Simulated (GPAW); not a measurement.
The system is W.

```xyz
1
Lattice="-1.5823 1.5823 1.5823 1.5823 -1.5823 1.5823 1.5823 1.5823 -1.5823" Properties=species:S:1:pos:R:3 pbc="T T T"
W     0.0000    0.0000    0.0000
```

| Quantity | Value |
| --- | --- |
| Program | GPAW 26.7.0 |
| Task | relaxation of cell and atoms |
| Functional | PBE |
| Potentials or basis | GPAW PAW data sets (gpaw-data 1.2.1) |
| Cutoff | 600 eV |
| Basis | pw |
| k mesh | 12 × 12 × 12 |
| Occupations | fermi-dirac, width 0.05 eV |
| Spin | no spin polarisation |

At the start: pressure 5.6 GPa; volume 15.85 Å³/atom.

Question: How do energy, volume and symmetry change on relaxing?

Answer: Over 3 steps the energy falls by 5.1 meV/atom and the volume is 16.13 Å³/atom (+1.8 %); space group Im-3m (No. 229, to 0.05 Å).

Step by step:
```
step  energy change (eV)  largest force (eV/Å)  pressure (GPa)  volume (Å³)
   1              0.0000                0.0000            5.57        15.85
   2             -0.0047                0.0000           -1.74        16.23
   3             -0.0051                0.0000           -0.03        16.13
```

Final structure:
```cif
data_structure
_symmetry_space_group_name_H-M 'P 1'
_symmetry_Int_Tables_number 1
_cell_length_a 2.7571
_cell_length_b 2.7571
_cell_length_c 2.7571
_cell_angle_alpha 109.471
_cell_angle_beta 109.471
_cell_angle_gamma 109.471
_cell_volume 16.13
loop_
_atom_site_label
_atom_site_type_symbol
_atom_site_fract_x
_atom_site_fract_y
_atom_site_fract_z
_atom_site_occupancy
W1 W 0.00000 0.00000 0.00000 1
```

Caveat: the real-space grid changes only in steps as the cell moves.

Time and hardware: the PBE cell relaxation behind this took 20 s of wall time on one thread of Arm Neoverse V2. The host was shared with other jobs.
